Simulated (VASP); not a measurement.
Set up this calculation in VASP 6.6.1, as the native input.

| Quantity | Value |
| --- | --- |
| Task | single point |
| Functional | LDA |
| Potentials or basis | VASP PAW LDA potentials, release 64 (Li_sv, Bi_d) |
| Cutoff | 520 eV |
| k mesh | 10 × 10 × 10 |
| Occupations | gaussian, width 0.05 eV |
| Spin | no spin polarisation |
| Dipole correction | no |
| Further INCAR settings | ALGO = Fast; EDIFF = 1e-07; NBANDS = 20 |

The structure of Li3Bi lies in POSCAR:

```
Li3Bi
1.0
    0.0000000000      3.3454961995      3.3622236805
    3.3454961995      0.0000000000      3.3622236805
    3.3454961995      3.3454961995      0.0000000000
Li Bi
3 1
Direct
    0.7500000000      0.7500000000      0.7500000000
    0.5000000000      0.5000000000      0.5000000000
    0.2500000000      0.2500000000      0.2500000000
    0.0000000000      0.0000000000      0.0000000000
```

The cell comes from a database or a generator and needn't be the stable form of this composition.

The cell isn't the ideal one: strain +0.0050 x Voigt [0, 0, 1, 0, 0, 0], atoms carried along.

These files were run (other wordings do the same):

INCAR

```
SYSTEM = Li3Bi
ALGO = Fast
EDIFF = 1E-7
ENCUT = 520
ISIF = 2
ISMEAR = 0
LASPH = .True.
LCHARG = .False.
LREAL = .False.
LWAVE = .False.
NBANDS = 20
NELM = 100
PREC = Accurate
SIGMA = 0.05
```

KPOINTS

```
k-points
0
Gamma
  10 10 10
  0 0 0
```

Potentials or basis: VASP PAW LDA potentials, release 64 (Li_sv, Bi_d).

Launch:

```console
$ cat potpaw_LDA.64/Li_sv/POTCAR potpaw_LDA.64/Bi_d/POTCAR > POTCAR
$ mpirun -np 1 vasp_std > vasp.out
```

It gave:

The band gap on the k mesh is 0.43 eV, indirect (least direct gap 1.04 eV).

Caveat: spin-orbit coupling is left out, which as a rule narrows the gap of such compounds by several tenths of an eV.

It took 3.6 min on 1 thread of Intel(R) Xeon(R) 6975P-C (Granite Rapids), with other jobs on the host, peak memory 0.27 GiB.
